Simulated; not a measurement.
A (001) slab of InSe (C2/m (No. 12)), 9 planes, outer planes Se (top) and Se (bottom), with 12 atoms (In6Se6) in a surface cell of A = 24.610 Å², as cut from the bulk:

```yaml
crystal:
  lattice:
    - [4.13853, 0.00000, 0.00000]
    - [-2.06926, 5.94664, 0.00000]
    - [0.00000, 0.00000, 26.48888]
  atoms:
    - { symbol: Se, position: [0.43206, 0.86412, 0.28314] }
    - { symbol: In, position: [0.01643, 0.03286, 0.33823] }
    - { symbol: In, position: [0.25191, 0.50382, 0.34437] }
    - { symbol: Se, position: [0.83628, 0.67255, 0.39945] }
    - { symbol: Se, position: [0.56623, 0.13246, 0.44184] }
    - { symbol: In, position: [0.15060, 0.30120, 0.49693] }
    - { symbol: In, position: [0.38608, 0.77215, 0.50307] }
    - { symbol: Se, position: [0.97045, 0.94089, 0.55816] }
    - { symbol: Se, position: [0.70040, 0.40080, 0.60055] }
    - { symbol: In, position: [0.28477, 0.56953, 0.65563] }
    - { symbol: In, position: [0.52025, 0.04049, 0.66177] }
    - { symbol: Se, position: [0.10461, 0.20923, 0.71686] }
```

Method: DFT PBE+D3(BJ), scalar-relativistic, plane waves, PAW. Cutoff 420 eV; k points 9×6×1 on the computed 12-atom cell (Γ-centred); Gaussian smearing, width 0.05 eV; no spin polarisation.

Against the same 12 atoms in the bulk, the slab as cut lies 0.909 eV higher and the relaxed slab 0.848 eV higher.

Question: Work out the surface energy before and after relaxation.

Answer: The slab has two faces, so γ = (E_slab − N·E_bulk)/(2A), the mean of both. As cut: 0.909/(2 × 24.610) = 0.0185 eV/Å², and 1 eV/Å² = 16.02 J/m², so γ = 0.30 J/m². Relaxed: 0.848/(2 × 24.610) = 0.0172 eV/Å² = 0.28 J/m². Relaxation recovers 7 % of the cost of cutting.

Question: What is the ideal work of this cut, per area?

Answer: Griffith's ideal work is 2γ: 0.59 J/m² if the new faces stay rigid, 0.55 J/m² if they relax. Other cuts parallel to this plane can cost less. One thickness was run, 9 planes, so γ can still shift with it.

The reference crystal is a form of InSe, which isn't its usual structure.

Wall times, where recorded: PBE+D3(BJ) single point (12 atoms), 4.8 min on one thread of Intel Xeon Platinum 8259CL (Skylake/Cascade Lake); PBE+D3(BJ) cell relaxation (4 atoms), 5.2 min on one thread of Intel Xeon at 2.5 GHz (Skylake/Cascade Lake); PBE+D3(BJ) relaxation (12 atoms), 20 min on one thread of Intel Xeon Platinum 8259CL (Skylake/Cascade Lake). Launch command: `dft run input.yaml --threads 1 --pin off --max-ram 2560MiB --backend cpu --events-out ev --progress --plain --runs-dir out`. The times give a sense of scale, and aren't a controlled comparison. The hosts were shared, and the program was a development build.
